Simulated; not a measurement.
# A run on CoSn2 that went wrong

Someone meant to compute CoSn2 with PBEsol, plane waves and PAW and wrote this input.

```yaml
crystal:
  lattice:
    - [-3.1825, 3.1825, 2.7285]
    - [3.1825, -3.1825, 2.7285]
    - [3.1825, 3.1825, -2.7285]
  atoms:
    - { symbol: Co, position: [0.25, 0.25, 0.0] }
    - { symbol: Co, position: [0.75, 0.75, 0.0] }
    - { symbol: Sn, position: [0.658, 0.158, 0.816] }
    - { symbol: Sn, position: [0.158, 0.342, 0.5] }
    - { symbol: Sn, position: [0.342, 0.842, 0.184] }
    - { symbol: Sn, position: [0.842, 0.658, 0.5] }
basis:
  ecutwfc: 420
kpoints:
  mp_grid: { grid: [8, 8, 8] }
hamiltonian:
  xc: pbesol
scf:
  occupations: { method: gaussian, width: 0.1 }
  max_iter: 2
  convergence: { accept_max_iter: true }
  initial_density: { chi_scale: 0, normalization: atom }
output:
  forces: true
  stress: true
  eigenvalues: true
```

Command:

```bash
dft run input.yaml --threads 1 --pin off --max-ram 2560MiB --backend cpu --events-out ev --progress --plain --runs-dir out
```

Output, shortened (HF is the Harris–Foulkes energy, dr2 the density residual in eV):

```text
Warning: output.stress: scf.convergence.accept_max_iter lets an SCF close with its threshold on dr2 unmet. What such a close leaves in the stress no threshold then bounds, and a free energy that looks settled does not show it. To mend it, remove scf.convergence.accept_max_iter
Pseudopotential: Co, paw, valence charge 17, recommended cutoff 420 eV (normal)
Pseudopotential: Sn, paw, valence charge 14, recommended cutoff 420 eV (normal)
Crystal: 6 atoms, lattice volume = 110.540 Å³
Basis set: ecut = 420 eV, 2169 PW (Γ), exchange–correlation on 72×72×72 points (8 copies of the dense FFT grid, shifted against one another)
Bands: 54, of which v1, the nominal top of the filled ones, is band 45 counted from 1 (44 counted from 0)
Symmetry: 16 space group operations
Space group: I4/mcm (ITA 140), of the structure as read, at distance tolerance 4.8e-5 Å
k-points: 59 of 512
PAW frozen core: Co, regenerated for the run's functional, and the local potential with it (the file was generated under x = pbe(κ = 0.804, μ = 0.2195), c = pbe(β = 0.0667))
PAW frozen core: Sn, regenerated for the run's functional, and the local potential with it (the file was generated under x = pbe(κ = 0.804, μ = 0.2195), c = pbe(β = 0.0667))
Initial density: superposition of atomic densities
SCF iter   1: HF=-33991.129220 eV  Δρ=2.06e-1  dr2=5.36e1
SCF iter   2: F=-33981.293094 eV  HF=-33986.948168 eV  Δρ=4.49e-2  dr2=6.41e0
stopped at the declared iteration budget: scf.max_iter = 2 spent with dr2 = 6.4e0 eV against the standard gate 1.0e-7 eV (scf.convergence.accept_max_iter; the run is reported unconverged — every observable carries the unconverged density's error)
SCF 1 stopped at its iteration budget after 2 iterations (unconverged): F = -33981.293094 eV  dr2 = 6.41e0
SCF stopped at the declared iteration budget after 2 iterations (unconverged)
Free energy (F): -33981.293094 eV
E sigma→0 (E₀):  -33981.284488 eV
Entropy (-TS):   -0.017212 eV (-2.869 meV/atom)
Fermi energy:    14.331952 eV
--- Forces (eV/Å), atoms counted from 1 ---
  atom   1  Co    -0.00000000     0.00000000    -0.00000000
  atom   2  Co    -0.00000000     0.00000000     0.00000000
  atom   3  Sn     0.76291792     0.76291792     0.00000000
  atom   4  Sn    -0.76291792     0.76291792    -0.00000000
  atom   5  Sn    -0.76291792    -0.76291792    -0.00000000
  atom   6  Sn     0.76291792    -0.76291792     0.00000000
--- Stress (GPa, compression-positive) ---
       -3.530532       0.000000       0.000000
        0.000000      -3.530532      -0.000000
        0.000000      -0.000000       0.588952
  P = ⅓ Tr σ = -2.1574 GPa (-21.574 kbar)
```

Task: Why did this happen?

Result: The fault is an unconverged density accepted at the iteration limit. The numbers come from a density that isn't self-consistent. The cure is a higher limit and no acceptance.

Mended input, as a difference (which also takes the starting density of the reference run):

```diff
 scf:
-  max_iter: 2
-  convergence: { accept_max_iter: true }
-  initial_density: { chi_scale: 0, normalization: atom }
```

Result of the mended run: a pressure of -4.09 GPa, a largest force of 0.873 eV/Å, no gap.

Time of the mended run: 19 s on 1 thread of Intel(R) Xeon(R) Platinum 8488C (Sapphire Rapids) (shared host), peak memory 0.57 GiB.